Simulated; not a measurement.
# Structures of Sc2Co: which is lowest?

Plane-wave DFT with scalar-relativistic PAW potentials, cutoff 420 eV, Γ-centred meshes chosen by cell and gap, Gaussian smearing with energies taken to zero width. Every cell was relaxed (cell and atoms) in a run of its own, within the symmetry of its start. Functional: PBE.

Relaxed structures (starts from databases or built by putting these elements on another compound's sites):
A. P6/mmm, 3 atoms in the computed cell, a = 4.547 Å, c = 2.840 Å; sites (symmetry × multiplicity) Sc -6m2 × 2, Co 6/mmm × 1; start: built
B. I4/mcm, 6 atoms in the computed cell, a = 6.303 Å, c = 5.630 Å; sites (symmetry × multiplicity) Sc m.2m × 8, Co 422 × 4; start: database

Problem. Rank them by energy. Could pressure change the order?

Solution.
| structure | group | E − E(lowest) (meV/atom) | V (Å³/atom) | gap on mesh (eV) |
| --- | --- | --- | --- | --- |
| B | I4/mcm | 0.0 | 18.64 | 0.00 |
| A | P6/mmm | 481 | 16.95 | 0.00 |

B is lowest, 481 meV/atom under A. A is denser by 1.69 Å³/atom, so pressure favours it: ΔE/ΔV, with ΔE in eV and 1 eV/Å³ = 160.2 GPa, gives about 46 GPa for equal enthalpy if both cells were rigid; at such pressures compression changes ΔV much, so this is a scale only. Other structures may lie lower than all of these, and vibrations aren't counted.

Spin polarisation was left out, and a magnetic state may lie lower.

Of two timed runs behind this (PBE cell relaxation; inputs of 3 to 6 atoms), the shorter took 18 s of wall time and the longer 2.6 min, on one thread of AMD EPYC 9R45 (Zen 5) or Arm Neoverse V2. Launch command: `dft run input.yaml --threads 1 --pin off --max-ram 2560MiB --backend cpu --events-out ev --progress --plain --runs-dir out`. The hosts were shared with other jobs. The program was a development build.
